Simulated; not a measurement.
Task: a comparison of functionals at one structure of LiB, space group P6_3/mmc, with the program through its Python package. Give the script and its output. Use (first run): r2SCAN, PAW, the default cutoff (500 eV here), 7×7×7 k-points, Methfessel-Paxton smearing of 0.1 eV. The script varies functional: r2scan, pbesol, lda, blyp, revpbe.

```
CELL_PARAMETERS angstrom
4.00970 0.00000 0.00000
-2.00485 3.47251 0.00000
0.00000 0.00000 3.09538
ATOMIC_POSITIONS crystal
Li 0.33333 0.66667 0.25000
Li 0.66667 0.33333 0.75000
B 0.00000 0.00000 0.25000
B 0.00000 0.00000 0.75000
```

`lib_xc.py`
```python
import warnings

import dft
from tabulate import tabulate


def main() -> None:
    warnings.simplefilter('ignore', dft.DeckWarning)

    lattice = dft.Lattice.of(
        [4.009704, 0.0, 0.0],
        [-2.004852, 3.472505, 0.0],
        [0.0, 0.0, 3.09538],
    )
    sites = [
        ('Li', [1 / 3, 2 / 3, 0.25]),
        ('Li', [2 / 3, 1 / 3, 0.75]),
        ('B', [0.0, 0.0, 0.25]),
        ('B', [0.0, 0.0, 0.75]),
    ]
    structure = dft.Crystal(lattice=lattice)
    for symbol, position in sites:
        structure = structure.atom(symbol, position)

    model = (
        structure.calculation()
        .kpoints(7)
        .occupations('methfessel_paxton', width=100 * dft.meV)
        .band_table()
    )

    rows = []
    for value in ['r2scan', 'pbesol', 'lda', 'blyp', 'revpbe']:
        rep = model.functional(value).run().report
        rows.append((value, rep['free_energy_ev'] / len(rep['lattice']['sites']), rep['n_iterations'], rep['gap_by_band_count_ev'], rep['n_kpoints']))

    print(tabulate(rows, headers=['functional', 'F/atom (eV)', 'iterations', 'gap by band count (eV)', 'k-points'], floatfmt='.4f', tablefmt='grid'))


if __name__ == '__main__':
    main()
```

Output of `python lib_xc.py`:
```text
+--------------+---------------+--------------+--------------------------+------------+
| functional   |   F/atom (eV) |   iterations |   gap by band count (eV) |   k-points |
+==============+===============+==============+==========================+============+
| r2scan       |     -181.0472 |            7 |                  -0.7949 |         32 |
+--------------+---------------+--------------+--------------------------+------------+
| pbesol       |     -177.9538 |            5 |                  -0.8857 |         32 |
+--------------+---------------+--------------+--------------------------+------------+
| lda          |     -175.8551 |            6 |                  -0.8721 |         32 |
+--------------+---------------+--------------+--------------------------+------------+
| blyp         |     -180.9486 |            5 |                  -0.7414 |         32 |
+--------------+---------------+--------------+--------------------------+------------+
| revpbe       |     -181.1370 |            5 |                  -0.8377 |         32 |
+--------------+---------------+--------------+--------------------------+------------+
```

Notes:
- BLYP can be off by several per cent in the lattices of metals, and by several GPa in the pressure at a fixed cell.
- The mesh is modest for a metal, so energies can be off by several to tens of meV an atom and pressures by half a GPa or more; differences at equal mesh fare better.
- A gap by band count of zero or less means overlapping bands, a metal.
- This cell is a computed structure, which may not be the phase found in nature.
- Gaps and levels are Kohn-Sham values on a finite set of k-points.
- Total energies of different functionals can't be compared; pressures, moments and gaps at this one structure can.

(Lines on the test bed's own set-up are left out of the output.)

Cost: 6 timed runs behind this (inputs of 4 atoms) needed 0.44 to 3.9 s of wall time each (median 0.53 s), on one thread (processor not recorded). The program was a development build.
